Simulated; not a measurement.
# MnAu2 (I4/mmm): further runs, part 2 of 2

## Step 4: Relaxation of cell and atoms, PBEsol, collinear spin, ferromagnetic start, target pressure 20 GPa, at which the enthalpy is minimised

Contents of input.yaml:

```yaml
crystal:
  lattice:
    - [-1.6815, 1.6815, 4.296]
    - [1.6815, -1.6815, 4.296]
    - [1.6815, 1.6815, -4.296]
  atoms:
    - { symbol: Au, position: [0.65, 0.65, 0.0] }
    - { symbol: Au, position: [0.35, 0.35, 0.0] }
    - { symbol: Mn, position: [0.0, 0.0, 0.0], spin: 4.0 }
hamiltonian:
  xc: pbesol
  pseudopotentials: { kind: paw }
magnetization:
  spin_polarized: true
kpoints:
  mp_grid: { grid: [11, 11, 11] }
scf:
  occupations: { method: fermi_dirac, width: 0.05 }
output:
  forces: true
  stress: true
  eigenvalues: true
relax:
  f_tol: 0.01
  max_steps: 40
  cell: { stress_tol: 0.05, p_target: 20.0 }
```

Potentials or basis: built-in PAW.

Launch:

```bash
dft run input.yaml --threads 2 --pin off --max-ram 5632MiB --backend cpu --events-out ev --progress --plain --runs-dir out
```

Output:

```text
Warning: RAYON_NUM_THREADS=2 ignored (pool sized by the plan → 2); use --threads N
basis.fft_grid_basis auto: the FFT boxes are laid along the combinations [[1, 0, 1], [0, 1, 1], [0, 0, 1]] of the cell's own vectors, 3.363, 3.363 and 4.910 Å long. The dense box has 24×24×36 points. Along the cell's own vectors, as sized, it would have 36×36×36, 2.25 times as many. Of the 16 symmetry operations that the crystal satisfies within crystal.symmetry.tolerance (time reversal apart; of a slab, those that keep its plane) the dense box along the cell's own vectors carries 16, and the one as laid loses 12 of those. basis.fft_grid_basis: typed keeps the cell's own vectors: state it where this run's energies or levels are differenced outside the engine with another run's, or held beside a run that keeps those vectors.
Engine: dft, aarch64-unknown-linux-gnu
Pseudopotentials: kind: paw
Pseudopotential: Au, paw, valence charge 19, recommended cutoff 420 eV (normal), Au.paw
Pseudopotential: Mn, paw, valence charge 15, recommended cutoff 420 eV (normal), Mn.paw
Functional definition: PBEsol
  exchange = pbesol_x
  correlation = pbesol_c
[... 177 lines left out ...]
        0.000000      20.009140       0.000000
        0.000000       0.000000      20.024469
  P = ⅓ Tr σ = 20.0142 GPa (200.142 kbar)
--- Band table (eV; the first three rows and the last of 252) ---
  k-point 0 ↑: bands = ["-84.4220", "-84.3970", "-58.9350", "-35.9686", "-35.8445", "-35.8445", "-35.7377", "-35.7273", "-35.7273", "-27.8239", "-27.8239", "-27.7848", "11.1758", "14.9519", "15.1432", "16.0693", "16.1123", "16.2001", "16.8983", "16.8983", "17.2832", "17.2832", "18.7726", "18.8406", "19.4613", "19.4613", "19.9435", "20.4209", "24.3266", "24.7236", "31.9998", "31.9998", "32.4438", "32.4438", "33.9002"]
  k-point 1 ↑: bands = ["-84.4211", "-84.3977", "-58.9348", "-35.9683", "-35.8483", "-35.8442", "-35.7370", "-35.7323", "-35.7280", "-27.8262", "-27.8257", "-27.7843", "11.4728", "15.0441", "15.2604", "15.9042", "15.9784", "16.2385", "16.8372", "16.8841", "17.0498", "17.4943", "18.3079", "18.8898", "19.4797", "19.9158", "19.9892", "20.5913", "24.6485", "25.0661", "29.9758", "30.7535", "31.3461", "31.3554", "36.0579"]
  k-point 2 ↑: bands = ["-84.4187", "-84.3995", "-58.9341", "-35.9660", "-35.8586", "-35.8397", "-35.7648", "-35.7300", "-35.7214", "-27.8316", "-27.8304", "-27.7831", "12.2874", "15.2988", "15.3388", "15.5634", "15.8636", "16.3975", "16.4220", "16.7711", "16.8654", "17.9147", "18.3704", "18.9235", "19.5195", "19.8705", "20.3692", "20.6829", "25.5762", "26.0116", "27.8221", "28.9159", "29.7010", "29.8503", "35.7950"]
  k-point 125 ↓: bands = ["-84.3490", "-84.3361", "-55.0483", "-35.8034", "-35.7779", "-35.7623", "-35.7591", "-35.6412", "-35.6396", "-24.0038", "-23.9968", "-23.9943", "13.2832", "14.2663", "14.5370", "14.8572", "16.0503", "16.3060", "16.6204", "17.4068", "18.3125", "18.4515", "18.5257", "19.4694", "22.4677", "23.3157", "23.3866", "23.4616", "23.5253", "26.6835", "27.9309", "32.5206", "35.0228", "36.2338", "37.5724"]
--- Relaxed structure (7 steps of the walk, 7 accepted, 1 SCFs on fresh bases) ---
  F+E_penalty+E_count = -29882.86933572 eV   max|allowed force component| = 3.459e-5 eV/Å   (the final SCF, on the basis selected at the relaxed cell)
  cell:  # Å, volume = 43.4403 Å³
    - [-1.608445350561503, 1.608445350561503, 4.197786050468574]
    - [1.608445350561503, -1.608445350561503, 4.197786050468574]
    - [1.608445350561503, 1.608445350561503, -4.197786050468574]
  atoms:
    - { symbol: Au, position: [0.6606956765473093, 0.6606956765473093, 3.8807870431763335e-35] }
    - { symbol: Au, position: [0.3393043234526906, 0.3393043234526906, 1.813944773484131e-35] }
    - { symbol: Mn, position: [-2.103123394796512e-21, -2.103123394796569e-21, -3.161682496175398e-35] }
```

It took 2 min on 2 threads of Arm Neoverse V1, shared host; peak memory 0.58 GiB.

Results:

| Property | Result |
| --- | --- |
| Free energy | -29882.8693 eV |
| Relaxed volume | 14.48 Å³/atom |
| Relaxed cell | a = 4.774 Å, b = 4.774 Å, c = 4.774 Å, α = 140.63°, β = 140.63°, γ = 56.90° |
| Space group after relaxing (to 0.05 Å) | I4/mmm (No. 139) |
| Energy change on relaxing (the enthalpy is what falls) | +25.2 meV/atom |
| Ionic steps | 8 |
| Pressure after relaxing | 20.0 GPa |
| Band gap on the k mesh | none (metal or under the smearing width) |
| Net moment | 3.79 μB per cell |
| Absolute moment | 4.02 μB per cell |
| Site moments | Au +0.08; Mn +3.58 μB |

Step by step:
| step | energy change (eV) | largest force (eV/Å) | volume (Å³) |
| --- | --- | --- | --- |
| 1 | 0.0000 | 1.9836 | 48.59 |
| 2 | 0.3381 | 1.2217 | 42.06 |
| 3 | 0.0051 | 0.2183 | 44.06 |
| 4 | 0.0608 | 0.0010 | 43.55 |
| 5 | 0.0746 | 0.0108 | 43.43 |
| 6 | 0.0742 | 0.0055 | 43.43 |
| 7 | 0.0735 | 0.0001 | 43.44 |
| 8 | 0.0755 | 0.0000 | 43.44 |

Final structure:
```
Au Mn
1.0
    -1.60845    1.60845    4.19779
     1.60845   -1.60845    4.19779
     1.60845    1.60845   -4.19779
Au Mn
2 1
Direct
  0.66070 0.66070 0.00000
  0.33930 0.33930 0.00000
  0.00000 0.00000 0.00000
```

Levels at points of the mesh, in eV from the Fermi level:
Spin up:
```csv
k point,band 25,band 26,band 27,band 28,band 29,band 30,band 31,band 32
"(0.00, 0.00, 0.00)",-2.44,-2.44,-1.96,-1.48,2.42,2.82,10.10,10.10
```
Spin down:
```tsv
k point	band 21	band 22	band 23	band 24	band 25	band 26	band 27	band 28	band 29	band 30
(0.00, 0.00, 0.00)	-4.54	-4.54	-3.07	-1.08	0.59	0.59	0.84	1.54	2.99	4.08
```

Caveat: the plane-wave basis is chosen anew once the cell has moved, so the energies of steps on either side of that aren't comparable; the PAW data sets come from PBE, with cores solved anew for the run's functional, which leaves a small shift of forces and pressure. Spin-orbit coupling is left out, which matters for the levels of Au.

## Step 5: Relaxation of cell and atoms, PBEsol, collinear spin, ferromagnetic start, target pressure 30 GPa, at which the enthalpy is minimised

Changes to input.yaml since step 4:

```diff
@@ -25,2 +25,2 @@
   max_steps: 40
-  cell: { stress_tol: 0.05, p_target: 20.0 }
+  cell: { stress_tol: 0.05, p_target: 30.0 }
```

Potentials or basis: built-in PAW.

Launch:

```bash
dft run input.yaml --threads 2 --pin off --max-ram 5632MiB --backend cpu --events-out ev --progress --plain --runs-dir out
```

Output:

```text
Warning: RAYON_NUM_THREADS=2 ignored (pool sized by the plan → 2); use --threads N
basis.fft_grid_basis auto: the FFT boxes are laid along the combinations [[1, 0, 1], [0, 1, 1], [0, 0, 1]] of the cell's own vectors, 3.363, 3.363 and 4.910 Å long. The dense box has 24×24×36 points. Along the cell's own vectors, as sized, it would have 36×36×36, 2.25 times as many. Of the 16 symmetry operations that the crystal satisfies within crystal.symmetry.tolerance (time reversal apart; of a slab, those that keep its plane) the dense box along the cell's own vectors carries 16, and the one as laid loses 12 of those. basis.fft_grid_basis: typed keeps the cell's own vectors: state it where this run's energies or levels are differenced outside the engine with another run's, or held beside a run that keeps those vectors.
[... 7 set-up lines as earlier in the session ...]
Crystal: 3 atoms, lattice volume = 48.587 Å³
Basis set: ecut = 420 eV, 963 PW (Γ), FFT grids on a1+a3, a2+a3, a3, exchange–correlation on 48×48×72 points (8 copies of the dense FFT grid, shifted against one another)
[... 164 lines left out ...]
  k-point 1 ↑: bands = ["-83.5617", "-83.5339", "-57.8951", "-35.1345", "-34.9997", "-34.9950", "-34.8731", "-34.8666", "-34.8629", "-26.7938", "-26.7932", "-26.7460", "12.1376", "15.7331", "15.9798", "16.6726", "16.7337", "17.0326", "17.6453", "17.6935", "17.8889", "18.3574", "19.2150", "19.8428", "20.4765", "20.9299", "21.0110", "21.6478", "25.7228", "26.1909", "31.2553", "32.0800", "32.6324", "32.6718", "37.3580"]
  k-point 2 ↑: bands = ["-83.5588", "-83.5360", "-57.8943", "-35.1321", "-35.0118", "-34.9902", "-34.9047", "-34.8654", "-34.8541", "-26.8004", "-26.7988", "-26.7447", "12.9782", "16.0061", "16.0766", "16.3044", "16.6239", "17.1814", "17.2245", "17.5894", "17.6717", "18.7983", "19.2772", "19.8763", "20.5190", "20.8858", "21.4118", "21.7438", "26.6882", "27.1790", "29.0537", "30.2070", "30.9726", "31.1106", "37.0964"]
  k-point 125 ↓: bands = ["-83.4840", "-83.4684", "-54.0756", "-34.9526", "-34.9246", "-34.9073", "-34.9021", "-34.7691", "-34.7674", "-23.0395", "-23.0284", "-23.0255", "13.9775", "14.9544", "15.2041", "15.6003", "16.8242", "17.0990", "17.4349", "18.2325", "19.2097", "19.3536", "19.4353", "20.4377", "23.3808", "24.2980", "24.3735", "24.4592", "24.5219", "27.8011", "29.0744", "33.6358", "36.5432", "37.4380", "38.9148"]
--- Relaxed structure (6 steps of the walk, 6 accepted, 1 SCFs on fresh bases) ---
  F+E_penalty+E_count = -29882.63326922 eV   max|allowed force component| = 2.043e-4 eV/Å   (the final SCF, on the basis selected at the relaxed cell)
  cell:  # Å, volume = 41.9180 Å³
    - [-1.5878936908649361, 1.5878936908649361, 4.156208376427326]
    - [1.5878936908649361, -1.5878936908649361, 4.156208376427326]
    - [1.5878936908649361, 1.5878936908649361, -4.156208376427326]
  atoms:
    - { symbol: Au, position: [0.6606302344778604, 0.6606302344778604, -1.3053744093304454e-35] }
    - { symbol: Au, position: [0.3393697655221396, 0.3393697655221396, -3.8373740522436604e-36] }
    - { symbol: Mn, position: [3.364997431674441e-20, 3.364997431674444e-20, 1.744890811568498e-35] }
```

Run time: 1.8 min. Hardware: 2 threads of Arm Neoverse V1, shared host; peak memory 0.58 GiB.

Results:

* Free energy: -29882.6333 eV
* Relaxed volume: 13.97 Å³/atom
* Relaxed cell: a = 4.724 Å, b = 4.724 Å, c = 4.724 Å, α = 140.72°, β = 140.72°, γ = 56.77°
* Space group after relaxing (to 0.05 Å): I4/mmm (No. 139)
* Energy change on relaxing (the enthalpy is what falls): +103.9 meV/atom
* Ionic steps: 7
* Pressure after relaxing: 30.0 GPa
* Band gap on the k mesh: none (metal or under the smearing width)
* Net moment: 3.75 μB per cell
* Absolute moment: 3.95 μB per cell
* Site moments: Au +0.09; Mn +3.51 μB

Step by step:
```
step  energy change (eV)  largest force (eV/Å)  volume (Å³)
   1              0.0000                1.9836        48.59
   2              0.2719                0.4570        42.18
   3              0.3074                0.0278        41.93
   4              0.3108                0.0102        41.91
   5              0.3076                0.0026        41.92
   6              0.3089                0.0000        41.92
   7              0.3116                0.0002        41.92
```

Final structure:
```yaml
crystal:
  lattice:
    - [-1.58789, 1.58789, 4.15621]
    - [1.58789, -1.58789, 4.15621]
    - [1.58789, 1.58789, -4.15621]
  atoms:
    - { symbol: Au, position: [0.66063, 0.66063, 0.00000] }
    - { symbol: Au, position: [0.33937, 0.33937, 0.00000] }
    - { symbol: Mn, position: [0.00000, 0.00000, 0.00000] }
```

Caveat: the plane-wave basis is chosen anew once the cell has moved, so the energies of steps on either side of that aren't comparable; the PAW data sets come from PBE, with cores solved anew for the run's functional, which leaves a small shift of forces and pressure. Spin-orbit coupling is left out, which matters for the levels of Au.

## Step 6: Summary

```tsv
cell	target pressure (GPa)	gap on the mesh (eV)	pressure (GPa)	moment (μB)
relaxed to 5 GPa	5	none	5.0	3.90
relaxed to 10 GPa	10	none	10.0	3.85
relaxed to 20 GPa	20	none	20.0	3.79
relaxed to 30 GPa	30	none	30.0	3.75
```

Alike in all rows: task relaxation of cell and atoms; level PBEsol; potentials or basis built-in PAW; spin collinear, ferromagnetic start; k mesh 11 × 11 × 11; cutoff (eV) 420; smearing fermi-dirac 0.05 eV.

Caveats: the plane-wave basis is chosen anew once the cell has moved, so the energies of steps on either side of that aren't comparable; the PAW data sets come from PBE, with cores solved anew for the run's functional, which leaves a small shift of forces and pressure.

Absolute energies hang on the potentials; compare differences alone.
